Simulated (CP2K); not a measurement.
Al2O3:

```xyz
10
Lattice="5.3094 0.0000 0.0000 2.4772 4.9984 0.0000 -2.5853 -0.6011 4.4766" Properties=species:S:1:pos:R:3 pbc="T T T"
Al   -0.2994    0.9127    2.5716
Al    5.6300    3.5991    2.1178
Al    1.3967    0.3592    0.1747
Al    3.8121    4.2429    4.1719
O     0.9430    1.6731    1.7158
O     1.7621    4.6059    1.1360
O     4.9591    3.8889    0.5289
O     4.0601    2.3924    2.9738
O     3.1888   -0.0904    3.4127
O     0.5539    0.4028    3.5799
```

The cell comes from a database or a generator and needn't be the stable form of this composition.

The cell isn't the ideal one: all atoms moved at random.

Base run:

| Item | Value |
| --- | --- |
| Program | CP2K 2026.2 |
| Functional | PBEsol |
| Dispersion | D3(BJ)+ATM |
| Potentials or basis | POTENTIAL_UZH Al GTH-PBE-q3, O GTH-PBE-q6; DZVP-MOLOPT-PBE-GTH basis |
| Density cutoff | 8163 eV |
| k mesh | 5 × 4 × 5 |
| Occupations | fermi-dirac, width 0.05 eV |
| Spin | no spin polarisation |

Its results: band gap on the k mesh 2.64 eV, indirect (least direct gap 2.67 eV); pressure 17.3 GPa; largest force 18.081 eV/Å.

**Question.** The run is repeated on the same cell with these changes: dispersion from D3(BJ)+ATM to rVV10. What comes out?

**Answer.** Band gap on the k mesh 2.62 eV, indirect (least direct gap 2.65 eV); pressure 18.8 GPa; largest force 18.091 eV/Å.

Caveats: the potentials were made for another functional, which shifts forces and pressure; an odd mesh through Γ misses points on the zone boundary, where band edges often lie; the basis of atomic orbitals isn't converged, which shifts pressures, moduli and gaps.

Of two timed runs behind this (inputs of 10 atoms), the shorter took 2 min of wall time and the longer 3.2 min, on one thread of Arm Neoverse V1. Launch command: `OMP_NUM_THREADS=1 cp2k.psmp -i al2o3_scf.inp -o al2o3_scf.out`. The hosts were shared with other jobs, which can slow a run.
